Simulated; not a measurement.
What DFT gives for BaHCl

```
Cl Ba H
1.0
     4.37523    0.00000    0.00000
     0.00000    4.37523    0.00000
     0.00000    0.00000    7.20709
Cl Ba H
2 2 2
Cartesian
  1.0938 1.0938 4.7033
  3.2814 3.2814 2.5037
  1.0938 1.0938 1.5070
  3.2814 3.2814 5.7001
  3.2814 1.0938 0.0000
  1.0938 3.2814 0.0000
```

Method: PBE, spin-orbit coupling; PAW, plane waves to 420 eV, 6×6×4 Γ-centred mesh, fermi-dirac occupations (width 0.1 eV), atoms fixed.

The state carries no moments; the state need not be the lowest.

**Electronic structure.** The gap is 3.34 eV, direct at the points sampled.
**Stress.** The pressure is 1.0 GPa (compression positive), so with the atoms held at these fractions the cell would first expand.
**Formation energy.** -1.62 eV an atom against the elements' usual phases (free molecules for gases, crystals otherwise, with no correction for O₂ or N₂), so it is bound against them; other compounds may still compete. Relaxing would lower it.
**Forces.** The largest is on Ba3 (and as large on other atoms): 0.09 eV/Å, components (0.00, 0.00, -0.09). It makes 55° with the line to a nearest neighbour, H5 at 2.66 Å.

Origin: a database entry at a rescaled volume.

Time and hardware: the run behind this (6 atoms in its input) needed 32 s (wall time) on 2 threads (processor not recorded). The program was a development build.
